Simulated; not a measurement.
# ScAl3 (Pm-3m): further runs

The runs below take ScAl3 through relaxation of cell and atoms, with PBEsol.

All numbers are computed with an electronic-structure code; they aren't measurements. Logs are shortened: lines on timing, memory, paths and dates and some standing lists are left out, and cuts for length are marked.

### Step 1. The crystal as given

The structure is cubic, space group Pm-3m (No. 221). The conventional cell has a = 4.088 Å, b = 4.088 Å, c = 4.088 Å, α = 90.00°, β = 90.00°, γ = 90.00°. Around Sc (site symmetry m-3m) lie 12 Al at 2.89 Å. Al (site symmetry 4/mmm) has 4 Sc at 2.89 Å and 8 Al at 2.89 Å as nearest neighbours.

The cell is a database's computed one.

### Step 2. Relaxation of cell and atoms, PBEsol, target pressure 20 GPa, at which the enthalpy is minimised

input.yaml reads:

```yaml
crystal:
  lattice:
    - [4.08780657, 0.0, 0.0]
    - [0.0, 4.08780657, 0.0]
    - [0.0, 0.0, 4.08780657]
  atoms:
    - { symbol: Sc, position: [0.0, 0.0, 0.0] }
    - { symbol: Al, position: [0.5, 0.5, 0.0] }
    - { symbol: Al, position: [0.0, 0.5, 0.5] }
    - { symbol: Al, position: [0.5, 0.0, 0.5] }
hamiltonian:
  xc: pbesol
  pseudopotentials: { kind: paw }
kpoints:
  mp_grid: { grid: [7, 7, 7] }
scf:
  occupations: { method: fermi_dirac, width: 0.05 }
output:
  forces: true
  stress: true
  eigenvalues: true
relax:
  f_tol: 0.01
  max_steps: 40
  cell: { stress_tol: 0.05, p_target: 20.0 }
```

Potentials or basis: built-in PAW.

Started as:

```bash
dft run input.yaml --threads 2 --pin off --max-ram 5632MiB --backend cpu --events-out ev --progress --plain --runs-dir out
```

The program printed:

```text
Warning: RAYON_NUM_THREADS=2 ignored (pool sized by the plan → 2); use --threads N
Engine: dft, aarch64-unknown-linux-gnu
Pseudopotentials: kind: paw
Pseudopotential: Sc, paw, valence charge 11, recommended cutoff 420 eV (normal), Sc.paw
Pseudopotential: Al, paw, valence charge 3, recommended cutoff 420 eV (normal), Al.paw
Functional definition: PBEsol
  exchange = pbesol_x
  correlation = pbesol_c
Crystal: 4 atoms, lattice volume = 68.308 Å³
Basis set: ecut = 420 eV, 1357 PW (Γ), exchange–correlation on 60×60×60 points (8 copies of the dense FFT grid, shifted against one another)
Bands: 14, of which v1, the nominal top of the filled ones, is band 10 counted from 1 (9 counted from 0)
Symmetry: 48 space group operations
Space group: Pm-3m (ITA 221), of the structure as read, at distance tolerance 4.1e-5 Å
k-points: 20 of 343
Non-local potential: Sc, projectors of the file, l = 0: 3, l = 1: 2, l = 2: 3, l = 3: 1
Non-local potential: Al, projectors of the file, l = 0: 2, l = 1: 2, l = 2: 1
PAW form: soft (Blöchl's): semilocal exchange-correlation on the pseudo side does not see the compensation charge
PAW frozen core: Sc, regenerated for the run's functional, and the local potential with it (the file was generated under x = pbe(κ = 0.804, μ = 0.2195149727645171), c = pbe(β = 0.06672455060314922))
PAW frozen core: Al, regenerated for the run's functional, and the local potential with it (the file was generated under x = pbe(κ = 0.804, μ = 0.2195149727645171), c = pbe(β = 0.06672455060314922))
PAW one-centre angular grid: Sc, 590 points (default); XC on 64 Gauss nodes
PAW one-centre angular grid: Al, 110 points (default); XC on 64 Gauss nodes
Initial density: superposition of atomic densities (neutral atoms: chi_scale 0, normalization atom), corrected by the library's trained network
Initial wavefunctions: pseudopotential atomic-orbital guess
Functional: x = pbesol(κ = 0.804, μ = 0.12345679012345678), c = pbesol(β = 0.046)
SCF iter   1: F=—  HF=-3686.913693 eV  |F-HF|=—  |Δ(HF+E_count)|=         —  Δρ=2.84e-3  dr2=1.31e-2  ethr=1.77e-3  ⟨swp⟩=5.8  Hψ=1673  notcnv=0
preconditioner: auto → Kerker (q_TF=auto, 2.223 Å⁻¹)  [metal: Δε(μ)=0.056 eV  Ē_g=5.555 eV  σ=0.050 eV  W_gap=0.26  n_scr=18 (ndim 8)  ℏωp=15.6 eV  f_vac=0.000  D(μ)=1.58/eV (n_scr^D=6)]
SCF iter   2: F=—  HF=-3686.911012 eV  |F-HF|=—  |Δ(HF+E_count)|=   2.68e-3  Δρ=1.74e-3  dr2=4.15e-3  ethr=6.54e-5  ⟨swp⟩=1.0  Hψ=440  notcnv=0
SCF iter   3: F=—  HF=-3686.909818 eV  |F-HF|=—  |Δ(HF+E_count)|=   1.19e-3  Δρ=3.10e-4  dr2=1.35e-4  ethr=2.07e-5  ⟨swp⟩=2.1  Hψ=467  notcnv=0
SCF iter   4: F=—  HF=-3686.909784 eV  |F-HF|=—  |Δ(HF+E_count)|=   3.38e-5  Δρ=9.44e-5  dr2=7.28e-6  ethr=6.75e-7  ⟨swp⟩=2.0  Hψ=390  notcnv=0
SCF iter   5: F=—  HF=-3686.909862 eV  |F-HF|=—  |Δ(HF+E_count)|=   7.75e-5  Δρ=2.26e-5  dr2=2.18e-7  ethr=3.64e-8  ⟨swp⟩=2.5  Hψ=442  notcnv=0
SCF iter   6: F=-3686.909862 eV  HF=-3686.909862 eV  |F-HF|=1.63e-9  |Δ(HF+E_count)|=   8.61e-9  Δρ=2.90e-6  dr2=4.49e-9  ethr=5.00e-10  ⟨swp⟩=4.2  Hψ=1080  notcnv=0
SCF 1 converged in 6 iterations: F = -3686.909862 eV  dr2 = 4.49e-9
relax step   1: F+E_penalty+E_count = -3686.90986161 eV  Δ(F+E_penalty+E_count) = +0.000e0 eV  max|allowed force component| = 8.505e-31 eV/Å  Δτ_max = 0.0000 Å  P = -1.117 GPa  Ω = 68.308 Å³  (6 SCF iters, dr2 threshold 1.00e-7 eV, accepted)
Crystal: 4 atoms, lattice volume = 58.797 Å³
Basis set: ecut = 420 eV, 1189 PW (Γ), exchange–correlation on 60×60×60 points (8 copies of the dense FFT grid, shifted against one another)
Initial density: handed on by an earlier stage of this run
Initial wavefunctions: those handed on with the density
iter 1 solved again at ethr=3.14e-4 eV; its pass at ethr=3.10e-3 eV (dr2=6.28e-2 eV) is discarded
SCF iter   1: F=—  HF=-3686.532482 eV  |F-HF|=—  |Δ(HF+E_count)|=         —  Δρ=6.55e-3  dr2=6.29e-2  ethr=3.14e-4  ⟨swp⟩=1.0  Hψ=2080  notcnv=0
preconditioner: auto → none  [metal: Δε(μ)=0.056 eV  Ē_g=6.055 eV  σ=0.050 eV  W_gap=0.27  n_scr=6 (ndim 8)  ℏωp=16.8 eV  f_vac=0.000  D(μ)=1.62/eV (n_scr^D=6)]
SCF iter   2: F=—  HF=-3686.512564 eV  |F-HF|=—  |Δ(HF+E_count)|=   1.99e-2  Δρ=1.88e-3  dr2=1.67e-3  ethr=3.14e-4  ⟨swp⟩=2.1  Hψ=459  notcnv=0
SCF iter   3: F=—  HF=-3686.510894 eV  |F-HF|=—  |Δ(HF+E_count)|=   1.67e-3  Δρ=7.93e-4  dr2=3.21e-4  ethr=8.36e-6  ⟨swp⟩=1.5  Hψ=334  notcnv=0
SCF iter   4: F=—  HF=-3686.510562 eV  |F-HF|=—  |Δ(HF+E_count)|=   3.33e-4  Δρ=2.42e-5  dr2=2.57e-7  ethr=1.61e-6  ⟨swp⟩=2.8  Hψ=418  notcnv=0
iter 5 did not close the SCF: its close was put off for the readings that it lacked (scf_convergence_deferred on its scf_iter line)
SCF iter   5: F=-3686.510559 eV  HF=-3686.510559 eV  |F-HF|=7.47e-9  |Δ(HF+E_count)|=   2.23e-6  Δρ=3.67e-6  dr2=1.07e-8  ethr=1.29e-9  ⟨swp⟩=2.0  Hψ=481  notcnv=0
SCF iter   6: F=-3686.510559 eV  HF=-3686.510559 eV  |F-HF|=2.64e-11  |Δ(HF+E_count)|=   1.34e-9  Δρ=3.28e-7  dr2=4.75e-11  ethr=5.34e-11  ⟨swp⟩=1.8  Hψ=776  notcnv=0
SCF 2 converged in 6 iterations: F = -3686.510559 eV  dr2 = 4.75e-11
[... 37 lines left out ...]
Crystal: 4 atoms, lattice volume = 57.601 Å³
iter 1 solved again at ethr=3.15e-9 eV; its pass at ethr=3.10e-3 eV (dr2=6.30e-7 eV) is discarded
SCF iter   1: F=—  HF=-3686.372297 eV  |F-HF|=—  |Δ(HF+E_count)|=         —  Δρ=2.30e-5  dr2=6.98e-7  ethr=3.15e-9  ⟨swp⟩=2.0  Hψ=1954  notcnv=0
preconditioner: auto → none  [metal: Δε(μ)=0.104 eV  Ē_g=6.189 eV  σ=0.050 eV  W_gap=0.45  n_scr=6 (ndim 8)  ℏωp=16.9 eV  f_vac=0.000  D(μ)=1.62/eV (n_scr^D=6)]
SCF iter   2: F=—  HF=-3686.372301 eV  |F-HF|=—  |Δ(HF+E_count)|=   4.71e-6  Δρ=2.22e-5  dr2=5.00e-7  ethr=3.15e-9  ⟨swp⟩=2.5  Hψ=454  notcnv=0
SCF iter   3: F=—  HF=-3686.372301 eV  |F-HF|=—  |Δ(HF+E_count)|=   1.24e-7  Δρ=5.70e-6  dr2=2.48e-8  ethr=2.50e-9  ⟨swp⟩=2.4  Hψ=411  notcnv=0
SCF iter   4: F=-3686.372301 eV  HF=-3686.372301 eV  |F-HF|=4.97e-10  |Δ(HF+E_count)|=   1.82e-8  Δρ=1.04e-6  dr2=6.26e-10  ethr=7.20e-11  ⟨swp⟩=4.0  Hψ=805  notcnv=0
SCF 6 converged in 4 iterations: F = -3686.372301 eV  dr2 = 6.26e-10
relax step   6: F+E_penalty+E_count = -3686.37230130 eV  Δ(F+E_penalty+E_count) = +3.268e-3 eV  max|allowed force component| = 3.636e-31 eV/Å  Δτ_max = 0.0000 Å  P = +20.000 GPa  Ω = 57.601 Å³  energy of the carried Pulay correction = +9.624e-6 eV  (4 SCF iters, dr2 threshold 1.44e-8 eV, accepted)
iter 1 solved again at ethr=2.03e-8 eV; its pass at ethr=3.10e-3 eV (dr2=4.06e-6 eV) is discarded
SCF iter   1: F=—  HF=-3686.372279 eV  |F-HF|=—  |Δ(HF+E_count)|=         —  Δρ=3.22e-6  dr2=5.11e-9  ethr=2.03e-8  ⟨swp⟩=2.9  Hψ=2367  notcnv=0
SCF iter   2: F=—  HF=-3686.372282 eV  |F-HF|=—  |Δ(HF+E_count)|=   2.20e-6  Δρ=1.85e-6  dr2=1.85e-9  ethr=2.55e-11  ⟨swp⟩=2.5  Hψ=521  notcnv=0
SCF iter   3: F=—  HF=-3686.372282 eV  |F-HF|=—  |Δ(HF+E_count)|=  4.23e-10  Δρ=9.35e-7  dr2=3.60e-10  ethr=9.24e-12  ⟨swp⟩=2.7  Hψ=437  notcnv=0
SCF iter   4: F=—  HF=-3686.372282 eV  |F-HF|=—  |Δ(HF+E_count)|=  2.00e-11  Δρ=5.80e-7  dr2=1.41e-10  ethr=1.80e-12  ⟨swp⟩=2.0  Hψ=389  notcnv=0
SCF iter   5: F=-3686.372282 eV  HF=-3686.372282 eV  |F-HF|=6.37e-12  |Δ(HF+E_count)|=  9.09e-13  Δρ=1.08e-7  dr2=8.84e-12  ethr=1.00e-12  ⟨swp⟩=2.2  Hψ=995  notcnv=0
SCF 7 converged in 5 iterations: F = -3686.372282 eV  dr2 = 8.84e-12
relax step   7: F+E_penalty+E_count = -3686.37228154 eV  Δ(F+E_penalty+E_count) = +1.976e-5 eV  max|allowed force component| = 2.547e-31 eV/Å  Δτ_max = 0.0000 Å  P = +20.000 GPa  Ω = 57.601 Å³  stress off target by 4.07e-4 GPa  SCF on the basis re-selected at this cell (its energy is not comparable with the rows above)  (5 SCF iters)
basis re-selected at this cell: Δ(F+E_penalty+E_count) = +1.976e-5 eV, ΔP = -0.000 GPa vs the last step (what re-selecting the basis moved, of the pressure what is left beyond the Pulay correction that the steps carried, after the strain that the cell walked since its last selection, with what the two solves' SCF thresholds leave and, on support functions, any second-order correction that the steps lacked; it is no measure of the basis error at this ecutwfc). This SCF's stress stands 4.07e-4 GPa from its target on what of the cell is left free (relax.cell.stress_tol is 5.00e-2 GPa) and its largest allowed force component is 2.55e-31 eV/Å (relax.f_tol is 1.00e-2 eV/Å): within both
SCF converged after 5 iterations
Free energy (F): -3686.372282 eV
Harris-Foulkes:  -3686.372282 eV  (|F-HF|=6.37e-12)
Internal energy: -3686.359244 eV  (E = F + TS)
E sigma→0 (E₀):  -3686.365763 eV
Entropy (-TS):   -0.013037 eV (-3.259 meV/atom)
Fermi energy:    11.014629 eV
--- Per-component energies (eV) ---
  E_band       = -85.215179
  E_kinetic    = 345.658607
  E_local      = -940.313946  (includes V_loc(G=0)·N_el)
  E_nonlocal   = 119.323487
  E_hartree    = 372.492416
  E_xc         = -228.100034
  E_vxc        = -224.557102  (∫ρ·V_xc dr)
  E_paw        = -2299.088963  (= ΣΔE_a)
  E_vpaw       = -130.310993  (= ΣTr[D̂ρ^β])
  E_aug_tail   = 0.000002  (compensation charges beyond the density's cutoff)
  E_ewald      = -1056.517255
  E_core_change = 0.186442  (= ΣΔE_core)
  E_smearing   = -0.013037  (= −TS)
  E_closure    = -0.000000  (closes the sum)
  Σ components = -3686.372282   (vs F -3686.372282, Δ=0.00e0)
--- Forces (eV/Å), atoms counted from 1 ---
  atom   1  Sc    -0.00000000     0.00000000     0.00000000
  atom   2  Al     0.00000000     0.00000000    -0.00000000
  atom   3  Al    -0.00000000     0.00000000     0.00000000
  atom   4  Al     0.00000000    -0.00000000    -0.00000000
  max |Σ_I F_I| component: 5.26e-31 eV/Å
--- Stress (GPa, compression-positive) ---
       19.999593      -0.000000      -0.000000
       -0.000000      19.999593       0.000000
       -0.000000       0.000000      19.999593
  P = ⅓ Tr σ = 19.9996 GPa (199.996 kbar)
--- Band table (eV; the first three rows and the last of 20) ---
  k-point 0: bands = ["-37.0236", "-15.9004", "-15.9004", "-15.9004", "0.2555", "8.2838", "8.2838", "9.3227", "9.3227", "9.3227", "12.3577", "12.5151", "12.5151", "12.5151"]
  k-point 1: bands = ["-37.0230", "-15.9143", "-15.8994", "-15.8994", "0.4711", "7.0386", "8.4277", "9.3038", "9.3038", "10.0114", "12.4503", "12.4503", "12.5915", "13.2059"]
  k-point 2: bands = ["-37.0215", "-15.9454", "-15.8971", "-15.8971", "1.0997", "5.2662", "8.8105", "9.2481", "9.2481", "10.9928", "12.3984", "12.3984", "12.7774", "14.2432"]
  k-point 19: bands = ["-37.0145", "-15.9502", "-15.9494", "-15.9494", "4.8989", "6.1053", "6.1053", "6.9355", "8.2542", "8.2542", "8.3231", "13.0283", "14.2279", "14.2279"]
--- Relaxed structure (5 steps of the walk, 5 accepted, 2 SCFs on fresh bases) ---
  F+E_penalty+E_count = -3686.37228154 eV   max|allowed force component| = 2.547e-31 eV/Å   (the final SCF, on the basis selected at the relaxed cell)
  cell:  # Å, volume = 57.6011 Å³
    - [3.861982173078808, -8.024708101613425e-36, -2.760499586955038e-33]
    - [1.0191379289049124e-33, 3.861982173078808, -1.2839532962581572e-34]
    - [-2.246918268451775e-33, -1.2839532962581572e-34, 3.861982173078808]
  atoms:
    - { symbol: Sc, position: [-3.680782696751591e-36, 5.1530957754529995e-36, 1.2269275655838369e-37] }
    - { symbol: Al, position: [0.5, 0.5, -3.680782696752134e-37] }
    - { symbol: Al, position: [1.006080603778891e-35, 0.5, 0.5] }
    - { symbol: Al, position: [0.5, 2.4538551311673943e-37, 0.5] }
```

Run time: 8.7 s. Hardware: 2 threads of Arm Neoverse N1, shared host; peak memory 0.33 GiB.

Results:

- Free energy: -3686.3723 eV
- Relaxed volume: 14.40 Å³/atom
- Relaxed cell: a = 3.862 Å, b = 3.862 Å, c = 3.862 Å, α = 90.00°, β = 90.00°, γ = 90.00°
- Space group after relaxing (to 0.05 Å): Pm-3m (No. 221)
- Energy change on relaxing (the enthalpy is what falls): +134.4 meV/atom
- Ionic steps: 7
- Pressure after relaxing: 20.0 GPa
- Band gap on the k mesh: none (metal or under the smearing width)

The path:
```
step  energy change (eV)  largest force (eV/Å)  volume (Å³)
   1              0.0000                0.0000        68.31
   2              0.3993                0.0000        58.80
   3              0.5673                0.0000        57.36
   4              0.5328                0.0000        57.63
   5              0.5343                0.0000        57.63
   6              0.5376                0.0000        57.60
   7              0.5376                0.0000        57.60
```

Final structure:
```
Sc Al
1.0
     3.86198    0.00000    0.00000
     0.00000    3.86198    0.00000
     0.00000    0.00000    3.86198
Sc Al
1 3
Direct
  0.00000 0.00000 0.00000
  0.50000 0.50000 0.00000
  0.00000 0.50000 0.50000
  0.50000 0.00000 0.50000
```

Levels at points of the mesh, in eV from the Fermi level:
```csv
k point,band 7,band 8,band 9,band 10,band 11,band 12,band 13,band 14
"(0.00, 0.00, 0.00)",-2.73,-1.69,-1.69,-1.69,1.34,1.50,1.50,1.50
```

Caveat: the volume moved by over 15 %; the plane-wave basis is chosen anew once the cell has moved, so the energies of steps on either side of that aren't comparable; the PAW data sets come from PBE, with cores solved anew for the run's functional, which leaves a small shift of forces and pressure.

### Step 3. Relaxation of cell and atoms, PBEsol, target pressure 30 GPa, at which the enthalpy is minimised

input.yaml, as its differences from that of step 2:

```diff
@@ -21,2 +21,6 @@
   eigenvalues: true
+  write_density: true
+  write_potential: true
+  elf: true
+  volumetric_format: npy
 relax:
@@ -24,2 +28,2 @@
   max_steps: 40
-  cell: { stress_tol: 0.05, p_target: 20.0 }
+  cell: { stress_tol: 0.05, p_target: 30.0 }
```

Potentials or basis: built-in PAW.

Started as:

```bash
dft run input.yaml --threads 2 --pin off --max-ram 5632MiB --backend cpu --events-out ev --progress --plain --runs-dir out
```

Wall time 10 s (2 threads of Arm Neoverse N1, shared host); peak memory 0.33 GiB.

The run converged. Its results:

```
Free energy                                            : -3685.8952 eV
Relaxed volume                                         : 13.63 Å³/atom
Relaxed cell                                           : a = 3.792 Å, b = 3.792 Å, c = 3.792 Å, α = 90.00°, β = 90.00°, γ = 90.00°
Space group after relaxing (to 0.05 Å)                 : Pm-3m (No. 221)
Energy change on relaxing (the enthalpy is what falls) : +253.7 meV/atom
Ionic steps                                            : 8
Pressure after relaxing                                : 30.0 GPa
Band gap on the k mesh                                 : none (metal or under the smearing width)
```

Step by step:
```tsv
step	energy change (eV)	largest force (eV/Å)	volume (Å³)
1	0.0000	0.0000	68.31
2	0.3993	0.0000	58.80
3	1.2540	0.0000	53.32
4	0.9905	0.0000	54.64
5	1.0098	0.0000	54.54
6	1.0112	0.0000	54.54
7	1.0147	0.0000	54.52
8	1.0147	0.0000	54.52
```

Final structure:
```xyz
4
Lattice="3.7918 0.0000 0.0000 0.0000 3.7918 0.0000 0.0000 0.0000 3.7918" Properties=species:S:1:pos:R:3 pbc="T T T"
Sc    0.0000    0.0000    0.0000
Al    1.8959    1.8959    0.0000
Al    0.0000    1.8959    1.8959
Al    1.8959    0.0000    1.8959
```

Levels at points of the mesh, in eV from the Fermi level:
| k point | band 8 | band 9 | band 10 | band 11 | band 12 | band 13 |
| --- | --- | --- | --- | --- | --- | --- |
| (0.00, 0.00, 0.00) | -1.66 | -1.66 | -1.66 | 1.35 | 1.53 | 1.53 |

Caveat: the volume moved by over 15 %; the plane-wave basis is chosen anew once the cell has moved, so the energies of steps on either side of that aren't comparable; the PAW data sets come from PBE, with cores solved anew for the run's functional, which leaves a small shift of forces and pressure.
